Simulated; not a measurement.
The system is GdCo2Ge2.

```
CELL_PARAMETERS angstrom
-1.97519 1.97519 5.04597
1.97519 -1.97519 5.04597
1.97519 1.97519 -5.04597
ATOMIC_POSITIONS crystal
Gd 0.00000 0.00000 0.00000
Ge 0.62995 0.62995 0.00000
Ge 0.37005 0.37005 0.00000
Co 0.75000 0.25000 0.50000
Co 0.25000 0.75000 0.50000
```

The cell is a database's computed one.

* Program: an electronic-structure code
* Task: single point
* Functional: PBEsol
* Potentials or basis: built-in PAW
* Cutoff: 420 eV (not typed: the program's choice for these potentials)
* k mesh: 9 × 9 × 9
* Occupations: fermi-dirac, width 0.05 eV
* Spin: collinear spin, ferromagnetic start
* Starting moments: [7.0, 0.0, 0.0, 2.0, 2.0] μB

On this cell: pressure -2.6 GPa; largest force 0.087 eV/Å; net moment 7.09 μB per cell; site moments Gd +6.96; Ge -0.01; Co +0.03 μB; band gap on the k mesh none (metal or under the smearing width).

The same run follows on a disturbed copy (atoms moved at random, drawn with an rms of 0.05 Å):

```
CELL_PARAMETERS angstrom
-1.97519 1.97519 5.04597
1.97519 -1.97519 5.04597
1.97519 1.97519 -5.04597
ATOMIC_POSITIONS crystal
Gd 0.00045 0.99752 0.99674
Ge 0.62891 0.62256 0.00327
Ge 0.36071 0.36882 0.98964
Co 0.75389 0.25815 0.51299
Co 0.24195 0.73825 0.48478
```

Q: What changes?

A: The energy (extrapolated to zero smearing) moves by +10.6 meV/atom; pressure -3.0 GPa; largest force 0.760 eV/Å; net moment 7.09 μB per cell; site moments Gd +6.95; Ge -0.01; Co +0.03 μB; band gap on the k mesh none (metal or under the smearing width).

Forces in eV/Å, atoms in the order of the input:
```
Gd   0.044 -0.032 -0.133
Ge   0.248 -0.381  0.496
Ge  -0.256  0.547 -0.165
Co  -0.493 -0.545 -0.194
Co   0.457  0.411 -0.004
```

Stress tensor (GPa, compression positive):
```
-3.53  0.04 -1.27
 0.04 -2.90  1.50
-1.27  1.50 -2.53
```

Caveats: spin-orbit coupling is left out, which moves the levels of the heavy elements; without U or exact exchange the f levels are misplaced, which can shift volumes; the PAW data sets come from PBE, with cores solved anew for the run's functional, which leaves a small shift of forces and pressure.

Of two timed runs behind this (PBEsol single point; inputs of 5 atoms), the shorter took 56 s of wall time and the longer 6.1 min, on one thread of Intel Xeon at 2.3 GHz. Launch command: `dft run input.yaml --threads 1 --pin off --max-ram 3584MiB --backend cpu --events-out ev --progress --plain --runs-dir out`. The hosts were shared with other jobs. The program was a development build.
